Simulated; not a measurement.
A run of the program is set up as follows.

input.yaml

```yaml
crystal:
  lattice:
    - [3.6851279116, 0.0, 0.0]
    - [-1.8425639558, 3.1914143876, 0.0]
    - [0.0, 0.0, 6.6347506049]
  atoms:
    - { symbol: Te, position: [0.6666666667, 0.3333333333, 0.25166794] }
    - { symbol: Se, position: [0.3333333333, 0.6666666667, 0.76961768] }
    - { symbol: Ti, position: [0.0, 0.0, 0.97871539] }
hamiltonian:
  xc: blyp
  pseudopotentials: { kind: paw }
kpoints:
  mp_grid: { grid: [8, 8, 4] }
scf:
  occupations: { method: fermi_dirac, width: 0.05 }
output:
  forces: true
  stress: true
  eigenvalues: true
relax:
  f_tol: 0.01
  max_steps: 40
  cell: { stress_tol: 0.05 }
```

Potentials or basis: built-in PAW.

The run is started by

```sh
$ dft run input.yaml --threads 2 --pin off --max-ram 5632MiB --backend cpu --events-out ev --progress --plain --runs-dir out
```

Estimate the band gap on the k mesh.

none (metal or under the smearing width).

What does it give for the relaxed cell?

a = 3.781 Å, b = 3.781 Å, c = 9.831 Å, α = 90.00°, β = 90.00°, γ = 120.00°.

What does it give for the relaxed volume?

40.57 Å³/atom.

The path:
```
step  energy change (eV)  largest force (eV/Å)  volume (Å³)
   1              0.0000                0.3529        78.03
   2             -0.0735                0.1125        89.00
   3             -0.0910                0.0712        88.20
   4             -0.0984                0.0086        90.39
   5             -0.1016                0.0117        92.67
   6             -0.1017                0.0027        92.41
   7             -0.1096                0.0029        92.41
   8             -0.1140                0.0095        95.07
   9             -0.1183                0.0198        99.18
  10             -0.1193                0.0060       101.56
  11             -0.1193                0.0107       102.56
  12             -0.1192                0.0094       102.88
  13             -0.1234                0.0096       102.88
  14             -0.1250                0.0030       105.19
  15             -0.1267                0.0352       109.29
  16             -0.1271                0.0027       110.84
  17             -0.1271                0.0067       112.36
  18             -0.1269                0.0024       112.90
  19             -0.1297                0.0022       112.90
  20             -0.1304                0.0062       115.22
  21             -0.1308                0.0281       119.24
  22             -0.1303                0.0181       123.17
  23             -0.1308                0.0219       121.35
  24             -0.1307                0.0046       121.70
  25             -0.1324                0.0045       121.70
```

Caveat: the volume moved by over 15 %; the plane-wave basis is chosen anew once the cell has moved, so the energies of steps on either side of that aren't comparable; this functional lacks dispersion, which binds the layers, so the pressure and a relaxed spacing across them are unreliable, and here the layers came unbound; the PAW data sets come from PBE, with cores solved anew for the run's functional, which leaves a small shift of forces and pressure. The run has no spin-orbit coupling, so splittings on Te are missing.

The BLYP cell relaxation behind this (3 atoms in its input) took 6 min of wall time on 2 threads of Intel Xeon at 2.5 GHz (Skylake/Cascade Lake), with a peak memory of 0.5 GiB. The host was shared, so the time is rough. The program was a development build.
